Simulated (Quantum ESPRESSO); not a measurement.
# AlP (F-43m) in Quantum ESPRESSO: settings compared

The runs below take AlP through phonons, single point, with PBEsol, PBE, PBE0-EpsX, LDA.

All numbers are computed with Quantum ESPRESSO 7.5; they aren't measurements. Logs are shortened: lines on timing, memory, paths and dates and some standing lists are left out, and cuts for length are marked.

**The experiment to reproduce.**

From a printed reference work, textbook, for a bulk crystal of AlP: high-frequency dielectric constant 7.56.

The runs below are set against these values where they give the same quantity.

## 1. The structure

The structure is cubic, space group F-43m (No. 216). The conventional cell has a = 5.451 Å, b = 5.451 Å, c = 5.451 Å, α = 90.00°, β = 90.00°, γ = 90.00°. P (site symmetry -43m) has 4 Al at 2.36 Å as nearest neighbours. Al (site symmetry -43m) is surrounded by 4 P at 2.36 Å.

## 2. Phonons, PBEsol

pw.in

```
&CONTROL
  calculation = 'scf'
  prefix = 'pwscf'
  outdir = './tmp'
  pseudo_dir = './pseudo'
  tprnfor = .true.
  tstress = .true.
  disk_io = 'low'
/
&SYSTEM
  ibrav = 0
  nat = 2
  ntyp = 2
  ecutwfc = 44
  nbnd = 9
  occupations = 'smearing'
  smearing = 'fd'
  degauss = 0.00367493
/
&ELECTRONS
  conv_thr = 4d-10
  electron_maxstep = 120
  mixing_beta = 0.5
/
ATOMIC_SPECIES
P     30.9738 P.upf
Al    26.9815 Al.upf
CELL_PARAMETERS angstrom
   0.0000000000    2.7255000000    2.7255000000
   2.7255000000    0.0000000000    2.7255000000
   2.7255000000    2.7255000000    0.0000000000
ATOMIC_POSITIONS crystal
P      0.7500000000    0.7500000000    0.7500000000
Al     0.0000000000    0.0000000000    0.0000000000
K_POINTS automatic
6 6 6 1 1 1
```

relax.in

```
&CONTROL
  calculation = 'vc-relax'
  prefix = 'pwscf'
  outdir = './tmp'
  pseudo_dir = './pseudo'
  tprnfor = .true.
  tstress = .true.
  disk_io = 'low'
  nstep = 40
  forc_conv_thr = 0.0001
  etot_conv_thr = 1d-06
/
&SYSTEM
  ibrav = 0
  nat = 2
  ntyp = 2
  ecutwfc = 44
  nbnd = 9
  occupations = 'smearing'
  smearing = 'fd'
  degauss = 0.00367493
/
&ELECTRONS
  conv_thr = 4d-10
  electron_maxstep = 120
  mixing_beta = 0.5
/
&IONS
  ion_dynamics = 'bfgs'
/
&CELL
  cell_dynamics = 'bfgs'
  press = 0
  press_conv_thr = 0.2
/
ATOMIC_SPECIES
P     30.9738 P.upf
Al    26.9815 Al.upf
CELL_PARAMETERS angstrom
   0.0000000000    2.7255000000    2.7255000000
   2.7255000000    0.0000000000    2.7255000000
   2.7255000000    2.7255000000    0.0000000000
ATOMIC_POSITIONS crystal
P      0.7500000000    0.7500000000    0.7500000000
Al     0.0000000000    0.0000000000    0.0000000000
K_POINTS automatic
6 6 6 1 1 1
```

scf2.in

```
&CONTROL
  calculation = 'scf'
  prefix = 'pwscf'
  outdir = './tmp'
  pseudo_dir = './pseudo'
  tprnfor = .true.
  tstress = .true.
  disk_io = 'low'
/
&SYSTEM
  ibrav = 0
  nat = 2
  ntyp = 2
  ecutwfc = 44
  nbnd = 9
  occupations = 'fixed'
/
&ELECTRONS
  conv_thr = 1d-13
  electron_maxstep = 120
  mixing_beta = 0.5
  startingpot = 'file'
  startingwfc = 'file'
/
ATOMIC_SPECIES
P     30.9738 P.upf
Al    26.9815 Al.upf
CELL_PARAMETERS angstrom
   0.0000000000    2.7344349933    2.7344349933
   2.7344349933    0.0000000000    2.7344349933
   2.7344349933    2.7344349933    0.0000000000
ATOMIC_POSITIONS crystal
P      0.7500000000    0.7500000000    0.7500000000
Al     0.0000000000    0.0000000000    0.0000000000
K_POINTS automatic
6 6 6 1 1 1
```

ph.in

```
phonons of AlP
&INPUTPH
  prefix = 'pwscf'
  outdir = './tmp'
  tr2_ph = 1d-16
  fildyn = 'dyn'
  niter_ph = 60
  alpha_mix(1) = 0.7
  epsil = .true.
/
0.0000000000 0.0000000000 0.0000000000
```

dynmat.in

```
&INPUT
  fildyn = 'dyn'
  asr = 'crystal'
  lperm = .true.
  filout = 'dynmat.disp'
  fileig = 'dynmat.eig'
/
```

dynmat_lo.in

```
&INPUT
  fildyn = 'dyn'
  asr = 'crystal'
  filout = 'dynmat_lo.disp'
  fileig = 'dynmat_lo.eig'
  q(1) = 0
  q(2) = 0
  q(3) = 1
/
```

Potentials or basis: PseudoDojo 0.4.1 SR PBEsol standard.

On the command line:

```sh
$ OMP_NUM_THREADS=1 pw.x -in pw.in > pw.out
$ OMP_NUM_THREADS=1 pw.x -in relax.in > relax.out
$ OMP_NUM_THREADS=1 pw.x -in scf2.in > scf2.out
$ OMP_NUM_THREADS=1 ph.x -in ph.in > ph.out
$ OMP_NUM_THREADS=1 dynmat.x -in dynmat.in > dynmat.out
$ OMP_NUM_THREADS=1 dynmat.x -in dynmat_lo.in > dynmat_lo.out
```

pw.out:

```text
This program is part of the open-source Quantum ESPRESSO suite
     for quantum simulation of materials; please cite
[... 9 lines left out ...]
     --------------------
     sticks:   dense  smooth     PW     G-vecs:    dense   smooth      PW
     Sum         649     649    199                10849    10849    1917

     Using Slab Decomposition

     bravais-lattice index     =            0
     lattice parameter (alat)  =       7.2838  a.u.
     unit-cell volume          =     273.2531 (a.u.)^3
     number of atoms/cell      =            2
     number of atomic types    =            2
     number of electrons       =         8.00
     number of Kohn-Sham states=            9
     kinetic-energy cutoff     =      44.0000  Ry
     charge density cutoff     =     176.0000  Ry
     scf convergence threshold =      4.0E-10
     mixing beta               =       0.5000
     number of iterations used =            8  plain     mixing
     Exchange-correlation= PBESOL
                           (   1   4  10   8   0   0   0)

     celldm(1)=   7.283834  celldm(2)=   0.000000  celldm(3)=   0.000000
     celldm(4)=   0.000000  celldm(5)=   0.000000  celldm(6)=   0.000000

     crystal axes: (cart. coord. in units of alat)
               a(1) = (   0.000000   0.707107   0.707107 )
               a(2) = (   0.707107   0.000000   0.707107 )
               a(3) = (   0.707107   0.707107   0.000000 )

     reciprocal axes: (cart. coord. in units 2 pi/alat)
               b(1) = ( -0.707107  0.707107  0.707107 )
               b(2) = (  0.707107 -0.707107  0.707107 )
               b(3) = (  0.707107  0.707107 -0.707107 )

     PseudoPot. # 1 for P  read from file:
     P.upf
     Pseudo is Norm-conserving + core correction, Zval =  5.0
     Generated using ONCVPSP code by D. R. Hamann
     Using radial grid of 1298 points,  6 beta functions with:
                l(1) =   0
                l(2) =   0
                l(3) =   1
                l(4) =   1
                l(5) =   2
                l(6) =   2

     PseudoPot. # 2 for Al read from file:
     Al.upf
     Pseudo is Norm-conserving + core correction, Zval =  3.0
     Generated using ONCVPSP code by D. R. Hamann
     Using radial grid of 1876 points,  6 beta functions with:
                l(1) =   0
                l(2) =   0
                l(3) =   1
                l(4) =   1
                l(5) =   2
                l(6) =   2

     atomic species   valence    mass     pseudopotential
     P                 5.00    30.97380     P ( 1.00)
     Al                3.00    26.98150     Al( 1.00)

     24 Sym. Ops. (no inversion) found

   Cartesian axes

     site n.     atom                  positions (alat units)
         1        P      tau(   1) = (   1.0606602   1.0606602   1.0606602  )
         2        Al     tau(   2) = (   0.0000000   0.0000000   0.0000000  )

     number of k points=    28  Fermi-Dirac smearing, width (Ry)=  0.0037
                       cart. coord. in units 2pi/alat
        k(    1) = (   0.0589256   0.0589256   0.0589256), wk =   0.0185185
        k(    2) = (   0.1767767   0.1767767  -0.0589256), wk =   0.0555556
        k(    3) = (   0.2946278   0.2946278  -0.1767767), wk =   0.0555556
        k(    4) = (  -0.2946278  -0.2946278   0.4124790), wk =   0.0555556
        k(    5) = (  -0.1767767  -0.1767767   0.2946278), wk =   0.0555556
        k(    6) = (  -0.0589256  -0.0589256   0.1767767), wk =   0.0555556
[... 20 lines left out ...]
        k(   27) = (   0.2946278   0.2946278   0.2946278), wk =   0.0185185
        k(   28) = (  -0.2946278  -0.2946278   0.8838835), wk =   0.0555556

     Dense  grid:    10849 G-vectors     FFT dimensions: (  32,  32,  32)

     Initial potential from superposition of free atoms

     starting charge       7.9975, renormalised to       8.0000
     Starting wfcs are    8 randomized atomic wfcs +    1 random wfcs

     Self-consistent Calculation

     iteration #  1     ecut=    44.00 Ry     beta= 0.50
     Davidson diagonalization with overlap
     ethr =  1.00E-02,  avg # of iterations =  6.7

     total energy              =     -18.55416063 Ry
     estimated scf accuracy    <       0.08864149 Ry

     iteration #  2     ecut=    44.00 Ry     beta= 0.50
     Davidson diagonalization with overlap
     ethr =  1.11E-03,  avg # of iterations =  1.8

     total energy              =     -18.56644441 Ry
     estimated scf accuracy    <       0.00667074 Ry

     iteration #  3     ecut=    44.00 Ry     beta= 0.50
     Davidson diagonalization with overlap
     ethr =  8.34E-05,  avg # of iterations =  4.9

     total energy              =     -18.56664827 Ry
     estimated scf accuracy    <       0.00116438 Ry

     iteration #  4     ecut=    44.00 Ry     beta= 0.50
     Davidson diagonalization with overlap
     ethr =  1.46E-05,  avg # of iterations =  2.6

     total energy              =     -18.56672131 Ry
     estimated scf accuracy    <       0.00000994 Ry

     iteration #  5     ecut=    44.00 Ry     beta= 0.50
     Davidson diagonalization with overlap
     ethr =  1.24E-07,  avg # of iterations =  3.5

     total energy              =     -18.56672963 Ry
     estimated scf accuracy    <       0.00000253 Ry

     iteration #  6     ecut=    44.00 Ry     beta= 0.50
     Davidson diagonalization with overlap
     ethr =  3.16E-08,  avg # of iterations =  1.4

     total energy              =     -18.56673001 Ry
     estimated scf accuracy    <       0.00000002 Ry

     iteration #  7     ecut=    44.00 Ry     beta= 0.50
     Davidson diagonalization with overlap
     ethr =  2.65E-10,  avg # of iterations =  3.9

     total energy              =     -18.56673004 Ry
     estimated scf accuracy    <       0.00000002 Ry

     iteration #  8     ecut=    44.00 Ry     beta= 0.50
     Davidson diagonalization with overlap
     ethr =  2.65E-10,  avg # of iterations =  1.6

     End of self-consistent calculation

          k = 0.0589 0.0589 0.0589 (  1363 PWs)   bands (ev):

    -6.4579   4.3790   4.9524   4.9524   8.5911   9.6695   9.6695   9.6759
    13.5213

          k = 0.1768 0.1768-0.0589 (  1355 PWs)   bands (ev):

    -6.0564   2.6193   4.1489   4.8423   8.8894   9.9566   9.9747  11.0810
    12.4832

          k = 0.2946 0.2946-0.1768 (  1356 PWs)   bands (ev):

    -5.2210   0.3387   3.7649   4.4113   8.3541   9.9029  10.0335  12.7875
    13.6903

          k =-0.2946-0.2946 0.4125 (  1357 PWs)   bands (ev):

    -4.7979  -0.4815   3.8179   4.1205   8.1729   9.5760  10.0668  13.2965
    15.1639

          k =-0.1768-0.1768 0.2946 (  1350 PWs)   bands (ev):

    -5.5175   1.0192   4.1678   4.2167   8.4320   9.7832  10.5020  11.7251
    13.8418

          k =-0.0589-0.0589 0.1768 (  1348 PWs)   bands (ev):

    -6.2531   3.4691   4.5506   4.6704   8.9540   9.3616  10.3049  10.4964
    12.4880

          k = 0.2946 0.0589 0.0589 (  1344 PWs)   bands (ev):

    -5.8578   2.4347   4.0050   4.0081   8.3688   9.6085  10.9538  11.3036
    12.7769

          k = 0.4125 0.1768-0.0589 (  1346 PWs)   bands (ev):

    -5.1647   0.9803   2.9335   3.7059   8.3598   9.6625  10.7603  12.2132
    14.3062

          k =-0.1768-0.4125 0.5303 (  1347 PWs)   bands (ev):

    -4.5176  -0.1725   2.3644   3.5177   8.4622   9.9684  11.7666  12.3449
    14.3953

          k =-0.0589-0.2946 0.4125 (  1348 PWs)   bands (ev):

    -4.9052   0.4896   2.3475   3.9234   9.0406   9.8327  11.1589  11.9043
    13.6510

          k = 0.0589-0.1768 0.2946 (  1354 PWs)   bands (ev):

    -5.6796   1.7506   3.5353   4.4243   8.9463   9.7934  10.6902  10.9726
    12.9413

          k = 0.5303 0.0589 0.0589 (  1343 PWs)   bands (ev):

    -4.6948   0.4492   2.8665   3.1435   7.0617   8.0759  13.5744  13.7441
    15.8698

          k =-0.0589-0.5303 0.6482 (  1346 PWs)   bands (ev):

    -4.1971  -0.0860   2.0771   2.8006   7.4609   8.8351  13.1013  14.4658
    15.2735

          k = 0.0589-0.4125 0.5303 (  1343 PWs)   bands (ev):

    -4.3224   0.0319   1.6044   3.2841   8.1973  10.8641  11.9659  12.6933
    13.7667

          k = 0.1768-0.2946 0.4125 (  1350 PWs)   bands (ev):

    -4.8532  -0.0877   3.1718   3.9919   8.6841   9.4475  10.7544  12.5579
    14.6445

          k =-0.6482 0.0589 0.0589 (  1343 PWs)   bands (ev):

    -4.2234  -0.1977   2.6142   2.9546   6.7175   7.7486  15.0495  15.0694
    16.3885

          k =-0.5303 0.1768-0.0589 (  1342 PWs)   bands (ev):

    -4.6056   0.3370   2.4106   3.1013   7.7828   9.1082  11.8434  13.6257
    15.4666

          k =-0.4125 0.0589 0.0589 (  1342 PWs)   bands (ev):

    -5.3092   1.3988   3.3517   3.5064   7.6593   8.7651  12.1316  12.4720
    14.2804

          k = 0.1768 0.1768 0.1768 (  1351 PWs)   bands (ev):

    -5.8701   1.8052   4.5752   4.5752   8.2754  10.1142  10.1142  11.8785
    13.2744

          k = 0.2946 0.2946 0.0589 (  1345 PWs)   bands (ev):

    -5.3446   1.0404   2.9105   4.4662   9.0490  10.1960  10.5374  11.5992
    12.4466

          k =-0.2946-0.2946 0.6482 (  1344 PWs)   bands (ev):

    -4.5942   0.1495   1.8532   3.8581   8.2355  11.1521  11.5506  12.4742
    13.4740

          k =-0.1768-0.1768 0.5303 (  1348 PWs)   bands (ev):

    -4.5626   0.0713   2.3089   3.4506   7.7005  10.2535  11.8624  12.0860
    15.7545

          k = 0.4125 0.1768 0.1768 (  1348 PWs)   bands (ev):

    -5.0481   0.4224   3.2929   3.7616   8.2448  10.1393  11.1677  11.1854
    15.1151

          k =-0.1768-0.4125 0.7660 (  1348 PWs)   bands (ev):

    -4.4621   0.1619   1.9374   3.1116   8.9460  10.0188  10.8406  13.3288
    14.1950

          k =-0.0589-0.2946 0.6482 (  1350 PWs)   bands (ev):

    -4.1700   0.0483   1.7176   2.5189   8.7459  10.2977  11.3165  12.5591
    15.2422

          k =-0.7660 0.1768 0.1768 (  1336 PWs)   bands (ev):

    -4.2328  -0.0372   1.6274   3.2847   7.3745  10.0838  13.1393  13.2133
    14.7933

          k = 0.2946 0.2946 0.2946 (  1356 PWs)   bands (ev):

    -5.0132  -0.2416   4.2905   4.2905   7.8221   9.8334   9.8334  13.1107
    15.3459

          k =-0.2946-0.2946 0.8839 (  1351 PWs)   bands (ev):

    -4.6528  -0.3081   2.7968   3.9567   8.3988   9.9884  10.6937  13.2556
    15.0449

     the Fermi energy is     5.8269 ev

!    total energy              =     -18.56673005 Ry
     estimated scf accuracy    <          1.9E-10 Ry
     smearing contrib. (-TS)   =      -0.00000000 Ry
     internal energy E=F+TS    =     -18.56673005 Ry

     The total energy is F=E-TS. E is the sum of the following terms:
     one-electron contribution =       3.35307879 Ry
     hartree contribution      =       1.80903019 Ry
     xc contribution           =      -6.26012848 Ry
     ewald contribution        =     -17.46871055 Ry

     convergence has been achieved in   8 iterations

     Forces acting on atoms (cartesian axes, Ry/au):

     atom    1 type  1   force =    -0.00000000    0.00000000   -0.00000000
     atom    2 type  2   force =    -0.00000000    0.00000000   -0.00000000

     Total force =     0.000000     Total SCF correction =     0.000000

     Computing stress (Cartesian axis) and pressure

          total   stress  (Ry/bohr**3)                   (kbar)     P=        8.70
   0.00005911  -0.00000000  -0.00000000            8.70       -0.00       -0.00
  -0.00000000   0.00005911   0.00000000           -0.00        8.70        0.00
  -0.00000000   0.00000000   0.00005911           -0.00        0.00        8.70

=------------------------------------------------------------------------------=
   JOB DONE.
=------------------------------------------------------------------------------=
```

Wall time 52 s (1 thread of Arm Neoverse V2, shared host); peak memory 0.05 GiB.

Results:

```yaml
Free_energy: -252.6143 eV
Relaxed_volume: 20.45 Å³/atom
Relaxed_cell: a = 3.867 Å, b = 3.867 Å, c = 3.867 Å, α = 60.00°, β = 60.00°, γ = 60.00°
Space_group_after_relaxing_to_0.05_Å: F-43m (No. 216)
Pressure_after_relaxing: 0.0 GPa
Electronic_dielectric_tensor_diagonal: 8.31
Born_charges_mean_of_the_diagonal: P -2.21; Al +2.21 e
Highest_phonon_frequency_at_Γ_LO-TO_splitting_left_out: 436 cm⁻¹
Static_dielectric_tensor_diagonal: 10.46
```

The path:
```tsv
step	energy change (eV)	largest force (eV/Å)	pressure (GPa)	volume (Å³)
1	0.0000	0.0000	0.87	40.49
2	-0.0008	0.0000	0.47	40.67
3	-0.0011	0.0000	0.05	40.87
4	-0.0011	0.0000	0.00	40.89
```

Final structure:
```
CELL_PARAMETERS angstrom
0.00000 2.73443 2.73443
2.73443 0.00000 2.73443
2.73443 2.73443 0.00000
ATOMIC_POSITIONS crystal
P 0.75000 0.75000 0.75000
Al 0.00000 0.00000 0.00000
```

Levels at points of the mesh, in eV from the valence-band top:
```
           k point  band 1  band 2  band 3  band 4  band 5  band 6  band 7  band 8
(0.08, 0.08, 0.08)  -11.36   -0.57    0.00    0.00    3.57    4.70    4.70    4.70
```

Phonon frequencies in cm⁻¹ (negative: imaginary):
| q point | frequencies |
| --- | --- |
| (0.000, 0.000, 0.000) | -7 -7 -7 436 436 436 |

Electronic dielectric tensor:
```
8.31 0.00 0.00
0.00 8.31 0.00
0.00 0.00 8.31
```

Born effective charge tensors (e):
atom 1, P
```
-2.21  0.00  0.00
 0.00 -2.21  0.00
 0.00  0.00 -2.21
```
atom 2, Al
```
2.21 0.00 0.00
0.00 2.21 0.00
0.00 0.00 2.21
```

Optical modes at Γ, degenerate ones joined, polar ones without the macroscopic field:
| cm⁻¹ | components | symmetry | active in | IR intensity, summed ((D/Å)²/amu) |
| --- | --- | --- | --- | --- |
| 436 | 3 | T2 | IR and Raman | 23.48 |

Zone-centre frequencies without and with the macroscopic field along z (cm⁻¹):
```csv
,optical modes in rising order
without,436 436 436
with the field,436 436 489
```

Static dielectric tensor, electrons and zone-centre modes:
```
10.46  0.00  0.00
 0.00 10.46  0.00
 0.00  0.00 10.46
```

(Part 1 of 3 ends here.)
